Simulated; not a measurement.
Squeezing Ba₂N

```
Ba N
1.0
     2.02281    1.16787    7.67497
    -2.02281    1.16787    7.67497
     0.00000   -2.33574    7.67497
Ba N
2 1
Direct
  0.73193 0.73193 0.73193
  0.26807 0.26807 0.26807
  0.00000 0.00000 0.00000
```

The base volume is that of a database entry, so it needn't be at zero pressure; the structure needn't be the stable phase, at rest or compressed.

Its volume is scaled at fixed shape and fractional positions.

Level of theory: DFT with r²SCAN, scalar-relativistic, in the program; a Γ-centred 10×10×10 k mesh, Fermi–Dirac smearing of 0.05 eV, no spin polarisation. LAPW: all electrons, basis error target 1 meV/atom; PAW: frozen-core files, cutoff 500 eV; crystal datasets: all electrons, by PAW datasets that the program makes for each cell.

Energies are extrapolated to zero smearing and count from the unscaled cell; pressure is positive in compression; gaps take the mesh and a band path. No temperature or zero-point motion is included.

Spin–orbit coupling is left out, which matters for the heavy atoms. The PAW files were made under PBE.

```json
{"V/V0": "1.00", "V (Å³/atom)": "36.26", "P LAPW (GPa)": "-0.75", "ΔE LAPW (eV/atom)": "0.000", "P PAW − LAPW (GPa)": "-0.01", "ΔE PAW − LAPW (meV/atom)": "0.0"}
{"V/V0": "0.70", "V (Å³/atom)": "25.38", "P LAPW (GPa)": "19.56", "ΔE LAPW (eV/atom)": "0.464", "P PAW − LAPW (GPa)": "-0.01", "ΔE PAW − LAPW (meV/atom)": "-0.4"}
{"V/V0": "0.65", "V (Å³/atom)": "23.57", "P LAPW (GPa)": "27.8", "ΔE LAPW (eV/atom)": "0.730", "P PAW − LAPW (GPa)": "0.00", "ΔE PAW − LAPW (meV/atom)": "-0.4"}
{"V/V0": "0.45", "V (Å³/atom)": "16.32", "P LAPW (GPa)": "?", "ΔE LAPW (eV/atom)": "3.443", "P PAW − LAPW (GPa)": "-0.02", "ΔE PAW − LAPW (meV/atom)": "-0.1"}
```

**Question.** Give the missing entry: row "0.45", column "P LAPW (GPa)".

**Answer.** 113.3.

**Question.** At the smallest volume, how far do crystal datasets lie from LAPW in pressure and in the largest force component?

**Answer.** crystal datasets: 0.00 GPa, 0.000 eV/Å, on a LAPW pressure of 113.3 GPa.

Run times: 9 timed runs behind this (inputs of 3 atoms) took 28 s to 2.6 min of wall time each (median 1.9 min), on one thread of Arm Neoverse V1. Launch command: `dft run input.yaml --threads 1 --pin off --max-ram 3072MiB --backend cpu --events-out ev --progress --plain --runs-dir out`. The hosts were shared with other jobs. The program was a development build.
